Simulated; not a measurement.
**BiPd: pressure against volume**

BiPd, P6_3/mmc, a = 4.255 Å, c = 5.643 Å. The structure is a COD entry; whether it is the stable form wasn't checked. The program: PBEsol, PAW, 420 eV, Γ-centred 12×12×8 mesh on 4 atoms, Gaussian smearing 0.10 eV; no spin polarisation. Shape and atoms are relaxed at each volume; pressure is positive in compression.

| V (Å³/atom) | P (GPa) |
| --- | --- |
| 19.460 | 18.50 |
| 20.123 | 12.55 |
| 20.786 | 7.59 |
| 21.450 | 3.45 |
| 22.113 | 0.00 |
| 22.777 | -2.90 |
| 23.440 | -5.32 |
| 24.324 | ? |

Q: Take V0 = 22.113 Å³/atom, fit the third-order Birch–Murnaghan form to the other rows, and predict the missing pressure.

A: With the Eulerian strain f = ½[(V0/V)^(2/3) − 1] and y = P/[3f(1 + 2f)^(5/2)], the form is the line y = B0 + 1.5 B0 (B0′ − 4) f. Rows (f, y): 0.04447, 112.1; 0.03244, 110.2; 0.02106, 108.4; 0.01025, 106.6; -0.00977, 103.9; -0.01905, 102.6. Means f = 0.01323, y = 107.30; Σ(Δf)² = 0.002986, ΣΔfΔy = 0.4463; the slope is their ratio. y = 105.3 + 149.4 f GPa, so B0 = 105.3 GPa and B0′ = 4 + 2 × (149.4)/(3 × 105.3) = 4.95. At V = 24.324, f = -0.03078, y = 100.70 and P = -7.93 GPa. The run gave -7.93 GPa, the same to the digits shown. The form still works here, 22 % of the fitted range beyond its end.

Spin–orbit coupling is left out, which can shift energies with elements as heavy as these.

Wall times with 4 atoms in the input, where recorded: PBEsol fixed-volume relaxation (7 runs), 29 to 97 s each; PBEsol cell relaxation, 77 s. They ran on one thread of Arm Neoverse V2 or Intel Xeon at 2.5 GHz (Skylake/Cascade Lake). Each time covers all that its run computed. The hosts were shared, and the program was a development build.
